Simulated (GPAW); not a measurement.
# PtS (P4_2/mmc) in GPAW: equation of state with r2SCAN

Aim: the equation of state of PtS with r2SCAN.

All numbers are computed with GPAW 26.7.0; they aren't measurements. Logs are shortened: lines on timing, memory, paths and dates and some standing lists are left out, and cuts for length are marked. The log counts tension as positive stress, the text compression.

## (1) Starting point

It takes space group P4_2/mmc (No. 131, tetragonal). The conventional cell has a = 3.494 Å, b = 3.494 Å, c = 6.116 Å, α = 90.00°, β = 90.00°, γ = 90.00°. Around Pt (site symmetry mmm) lie 4 S at 2.32 Å. S (site symmetry -4m2) is surrounded by 4 Pt at 2.32 Å.

The cell comes from a database or a generator and needn't be the stable form of this composition.

## (2) Equation of state, r2SCAN

Contents of run.py:

```python
from ase import Atoms
from ase.eos import EquationOfState
from ase.io import Trajectory
from ase.units import GPa
from ase.parallel import parprint
from gpaw import GPAW, PW

atoms = Atoms(['Pt', 'Pt', 'S', 'S'],
              cell=[[3.49446173, 0.0, 0.0],
                    [0.0, 3.49446173, 0.0],
                    [0.0, 0.0, 6.11629389]],
              scaled_positions=[[0.0, 0.5, 0.0],
                                [0.5, 0.0, 0.5],
                                [0.0, 0.0, 0.25],
                                [0.0, 0.0, 0.75]],
              pbc=True)

traj = Trajectory('eos.traj', 'w')
volumes, energies = [], []
for x in [0.94, 0.96, 0.98, 1.0, 1.02, 1.04, 1.06]:
    a = atoms.copy()
    a.set_cell(atoms.cell * x**(1 / 3), scale_atoms=True)
    calc = GPAW(mode=PW(600),
                xc='MGGA_X_R2SCAN+MGGA_C_R2SCAN',
                kpts={'size': (6, 6, 4), 'gamma': True},
                occupations={'name': 'fermi-dirac', 'width': 0.05},
                nbands=39,
                convergence={'density': 1e-05, 'energy': 1e-05},
                maxiter=150,
                txt=f'eos-{x:.2f}.txt')
    a.calc = calc
    energies.append(a.get_potential_energy(force_consistent=True))
    volumes.append(a.get_volume())
    p = -a.get_stress()[:3].mean() / GPa
    calc.write(f'eos-{x:.2f}.gpw')
    traj.write(a)
    parprint(f'{x:.2f} {volumes[-1]:10.4f} A^3 {energies[-1]:14.6f} eV {p:9.3f} GPa', flush=True)

v0, e0, B = EquationOfState(volumes, energies, eos='birchmurnaghan').fit()
parprint(f'V0 = {v0:.4f} A^3, E0 = {e0:.6f} eV, B0 = {B / GPa:.2f} GPa')
```

Potentials or basis: GPAW PAW data sets (gpaw-data 1.2.1), pw.

On the command line:

```bash
$ OMP_NUM_THREADS=1 mpirun -n 4 gpaw python run.py
```

Output:

```text
__  _  _
 | _ |_)|_||  |
 |__||  | ||/\| - 26.7.0

Input parameters:
  mode=PW(ecut=600.0),
  convergence={'density': 1e-05, 'energy': 1e-05},
  kpts=MonkhorstPack(size=(6, 6, 4), gamma=True),
  maxiter=150,
  nbands=39,
  occupations=Occupations(name='fermi-dirac', width=0.05),
  xc=XC(name='MGGA_X_R2SCAN+MGGA_C_R2SCAN')

Diagonalizing LCAO Hamiltonian
Converting LCAO to pw mode
   .-------.
  /|       |
 * |       |
 | |       |
 S |       |
 | |       |
 | | Pt    |
 S .-------.
 |Pt      /
 *-------*

Atoms  # Å, Bohr magnetons
|   | symbol |        x |        y |        z |    initial magnetic moments |
|---|--------|----------|----------|----------|-----------------------------|
| 0 |     Pt | 0.000000 | 1.711563 | 0.000000 | ( 0.0000,  0.0000,  0.0000) |
| 1 |     Pt | 1.711563 | 0.000000 | 2.995718 | ( 0.0000,  0.0000,  0.0000) |
| 2 |      S | 0.000000 | 0.000000 | 1.497859 | ( 0.0000,  0.0000,  0.0000) |
| 3 |      S | 0.000000 | 0.000000 | 4.493577 | ( 0.0000,  0.0000,  0.0000) |

Unit cell  # Å
| periodic |        x |        y |        z |  lengths |    angles |
|----------|----------|----------|----------|----------|-----------|
|      yes | 3.423126 | 0.000000 | 0.000000 | 3.423126 | 90.000000 |
|      yes | 0.000000 | 3.423126 | 0.000000 | 3.423126 | 90.000000 |
|      yes | 0.000000 | 0.000000 | 5.991437 | 5.991437 | 90.000000 |

Number of symmetries: 8
Symmetry operations  # r_c * U_cc + t_c -> r_c
|   | kind |            matrix            |
|---|------|------------------------------|
| 0 |  E   |  1, 0, 0,  0, 1, 0,  0, 0, 1 |
| 1 |  σ   |  1, 0, 0,  0, 1, 0,  0, 0,-1 |
| 2 |  σ   |  1, 0, 0,  0,-1, 0,  0, 0, 1 |
| 3 |  C2  |  1, 0, 0,  0,-1, 0,  0, 0,-1 |
| 4 |  σ   | -1, 0, 0,  0, 1, 0,  0, 0, 1 |
| 5 |  C2  | -1, 0, 0,  0, 1, 0,  0, 0,-1 |
| 6 |  C2  | -1, 0, 0,  0,-1, 0,  0, 0, 1 |
| 7 |  i   | -1, 0, 0,  0,-1, 0,  0, 0,-1 |

BZ-sampling:
  Number of BZ points: 144
  Number of IBZ points: 48

  Monkhorst-Pack size: [6, 6, 4]
  Monkhorst-Pack shift: [0.08333333333333333, 0.08333333333333333, 0.125]

K-points  # in reciprocal-cell coordinates
|     |                                coordinates |     weight |
|-----|--------------------------------------------|------------|
|   0 | (  0.00000000,   0.00000000,   0.00000000) | 0.00694444 |
|   1 | (  0.00000000,   0.00000000,   0.25000000) | 0.01388889 |
|   2 | (  0.00000000,   0.00000000,   0.50000000) | 0.00694444 |
|   3 | (  0.00000000,   0.16666667,   0.00000000) | 0.01388889 |
|   4 | (  0.00000000,   0.16666667,   0.25000000) | 0.02777778 |
|   5 | (  0.00000000,   0.16666667,   0.50000000) | 0.01388889 |
|   6 | (  0.00000000,   0.33333333,   0.00000000) | 0.01388889 |
|   7 | (  0.00000000,   0.33333333,   0.25000000) | 0.02777778 |
|   8 | (  0.00000000,   0.33333333,   0.50000000) | 0.01388889 |
|   9 | (  0.00000000,   0.50000000,   0.00000000) | 0.00694444 |
| ... |                                            |            |
|  47 | (  0.50000000,   0.50000000,   0.50000000) | 0.00694444 |

Plane wave coefficients: 2392
Cutoff: 600.0 eV

Spin-components: 1 (collinear spins)
Bands:           39
Projectors:      22
Spin-degeneracy: 2
Datatype:        complex128

Parallelization:
  kpt:    4
  domain: 1
  band:   1

Density:
  Valence electrons: 44.0
  Components: 1
  Grid points: [20 20 35]
  Charge: 0.0  # |e|

Potential:
  Grid points: [20 20 35]

species:
  Pt:
    name:    Platinum
    Z:       78.0
    valence: 16
    core:    62
    charge:  0.0  # [|e|]
    compensation charges:
      type: gauss
      rc: 0.41  # [Å]
      lmax: 2
    cutoffs:
      filter: 2.26  # [Å]
      core: 2.26  # [Å]
    projectors
    | kind |    occ | energy [eV] | rcut [Å] |
    |------|--------|-------------|----------|
    |   6s |  1.000 |      -5.628 |    1.307 |
    |   5p |  6.000 |     -56.051 |    1.371 |
    |   6p |  0.000 |      -0.845 |    1.371 |
    |   5d |  9.000 |      -6.153 |    1.307 |
    |    s |        |      21.583 |    1.307 |
    |    d |        |      21.058 |    1.307 |

    Using partial waves for Pt as LCAO basis

  S:
    name:    Sulfur
    Z:       16.0
    valence: 6
    core:    10
    charge:  0.0  # [|e|]
    compensation charges:
      type: gauss
      rc: 0.24  # [Å]
      lmax: 2
    cutoffs:
      filter: 1.77  # [Å]
      core: 1.66  # [Å]
    projectors
    | kind |    occ | energy [eV] | rcut [Å] |
    |------|--------|-------------|----------|
    |   3s |  2.000 |     -17.254 |    0.974 |
    |   3p |  4.000 |      -7.008 |    0.979 |
    |    s |        |       9.957 |    0.974 |
    |    p |        |      20.203 |    0.979 |
    |    d |        |       0.000 |    0.900 |

    Using partial waves for S as LCAO basis

Reference energy: -1022465.965330  # eV

eigensolver:
  PPCG
  Converge bands: occupied
  niter=2

density mixing:
  MSR1-Mixer
  Pratt-step length: 0.05
  Maximum mixing coefficient: 0.75
  Old densities: 10
  SVD Regularization: 0.005
  Good broyden scale: 1.0
  Trust region scale: 1.0
  Backstep threshold: 4.0
  History deletion threshold: 6.0
  Fourier metric: weight=20.0, sigma=0.015

occupation numbers:
  Fermi-Dirac:
    width: 0.0500  # eV

poisson solver:
  ecut: 4800.0  # eV

xc functional:
  name: MGGA_X_R2SCAN+MGGA_C_R2SCAN with 2 nearest neighbor stencil

convergence criteria:
- Maximum integral of absolute [dens]ity change: 1e-05 electrons / valence electron
- Maximum [total energy] change in last 3 cyles: 1e-05 eV / valence electron
- Maximum integral of absolute [eigenst]ate change: 4e-08 eV^2 / valence electron
maximum number of iterations: 150

SCF iterations
|iter     | |      energy | eigst |  dens |
|---------|-|-------------|-------|-------|
|iter:   1| |  -72.033595 | +0.70 |       |
|iter:   2| |  -62.080354 | -0.94 | -1.21 |
|iter:   3| |  -61.791150 | -1.80 | -1.24 |
|iter:   4| |  -61.711987 | -2.67 | -1.53 |
|iter:   5| |  -61.686334 | -2.86 | -1.78 |
|iter:   6| |  -61.674230 | -3.77 | -2.09 |
|iter:   7| |  -61.670708 | -3.72 | -2.28 |
|iter:   8| |  -61.670974 | -4.96 | -2.99 |
|iter:   9| |  -61.671028c| -5.64 | -3.42 |
|iter:  10| |  -61.671028c| -7.50c| -4.29 |
|iter:  11| |  -61.671028c| -7.69c| -4.78 |
|iter:  12| |  -61.671028c| -8.36c| -5.44c|

Converged in 12 steps
Energy contributions relative to reference atoms: (reference = -1022465.965330)

Energy contributions:
  Kinetic:          24.834447
  Coulomb:         -23.473349
  Zero:             -1.230302
  External:          0.000000
  Xc:              -61.801823
  Entropy:          -0.000002
  Spinorbit:         0.000000
  ----------------------------
  Free energy:     -61.671029
  Extrapolated:    -61.671028

dipole moment: (-33.565271, -33.565274, -20.499558)  # |e|*Ang

Fermi level: 8.502
Eigenvalues  # (at kpt = [0.000, 0.000, 0.000])
| band index |      eig [eV] | occ [0-2] |
|------------|---------------|-----------|
|          0 |       -46.428 |     2.000 |
|        ... |               |           |
|         14 |         5.055 |     2.000 |
|         15 |         5.055 |     2.000 |
|         16 |         5.547 |     2.000 |
|         17 |         5.547 |     2.000 |
|         18 |         5.556 |     2.000 |
|         19 |         5.887 |     2.000 |
[... 8 lines left out ...]
|         28 |        16.098 |     0.000 |
|         29 |        16.098 |     0.000 |
|        ... |               |           |
|         38 |        26.482 |     0.000 |

Gap: 1.007 eV
Transition (v -> c):
  (s=0, k=45, n=21, [0.50, 0.50, 0.00]) -> (s=0, k=45, n=22, [0.50, 0.50, 0.00])
No difference between direct/indirect transitions

Stress tensor  # eV/Ang^3
|         x |         y |         z |
|-----------|-----------|-----------|
| -0.059854 |  0.000000 |  0.000000 |
|  0.000000 | -0.059853 |  0.000000 |
|  0.000000 |  0.000000 | -0.085491 |

# Writing to eos-0.94.gpw (mode='')
```

It took 5.4 min on 4 MPI ranks of Arm Neoverse V2, shared host; peak memory 0.78 GiB.

Results:

| Quantity | Value |
| --- | --- |
| Equilibrium volume | 18.68 Å³/atom (rough: see the caveat) |
| Bulk modulus at fixed shape and positions | 152 GPa (rough) |

Energy against volume, from the lowest point:
```csv
volume (Å³/atom),energy (meV/atom)
17.552,36.36
17.925,15.52
18.298,3.75
18.672,0.00
19.045,3.36
19.419,12.88
19.792,28.05
```

Caveat: the cell was scaled at fixed shape and fractional positions, which overstates the stiffness of a crystal with free parameters, most of all of layers and chains; the PAW data sets were made with another functional, which shifts forces and pressure a little. Spin-orbit coupling is left out, which matters for the levels of Pt.
